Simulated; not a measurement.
# WS2 (Tungstenite): the effect of Hubbard term

The system is WS2 (Tungstenite).

```
W S
1.0
     3.18000    0.00000    0.00000
    -1.59000    2.75396    0.00000
     0.00000    0.00000   12.50000
W S
2 4
Direct
  0.66667 0.33333 0.75000
  0.33333 0.66667 0.25000
  0.66667 0.33333 0.37500
  0.33333 0.66667 0.87500
  0.66667 0.33333 0.12500
  0.33333 0.66667 0.62500
```

Alike in all runs:

```yaml
Program: an electronic-structure code
Task: band structure
Functional: PBE
Potentials_or_basis: built-in PAW
Cutoff: "420 eV (not typed: the program's choice for these potentials)"
k_mesh: 10 × 10 × 3
Occupations: fermi-dirac, width 0.05 eV
Spin: no spin polarisation
Path: "[[\"G\", \"M\", \"K\", \"G\", \"A\", \"L\", \"H\", \"A\"], [\"L\", \"M\"], [\"K\", \"H\"]]"
Points_for_each_segment_of_the_path: 14
Hubbard_projectors: ortho-atomic (the default)
Double_counting: fll (the default)
```

```csv
Hubbard term,pressure (GPa)
none,2.3
W d U = 1 eV,2.3
W d U = 2 eV,2.4
W d U = 3 eV,2.5
W d U = 4 eV,2.6
W d U = 5 eV,2.7
W d U = 6 eV,3.0
W d U = 8 eV,?
```

What does the run with Hubbard term W d U = 8 eV give?

Pressure 4.4 GPa.

Worked out: A parabola through the other rows of the pressure, of slope 0.289 GPa per eV there, extrapolates to 3.5 GPa, against the run's 4.4.

Caveats: this functional lacks dispersion, which binds the layers, so the pressure and a relaxed spacing across them are unreliable.

Wall-clock times with 6 atoms in the input: PBE+U band structure (7 runs), 14 to 19 s each; PBE band structure, 16 s. They ran on 2 threads of Arm Neoverse V1. Launch command: `dft run input.yaml --threads 2 --pin off --max-ram 5632MiB --backend cpu --events-out ev --progress --plain --runs-dir out`. This isn't a like-for-like benchmark. The hosts were shared with other jobs. The program was a development build.
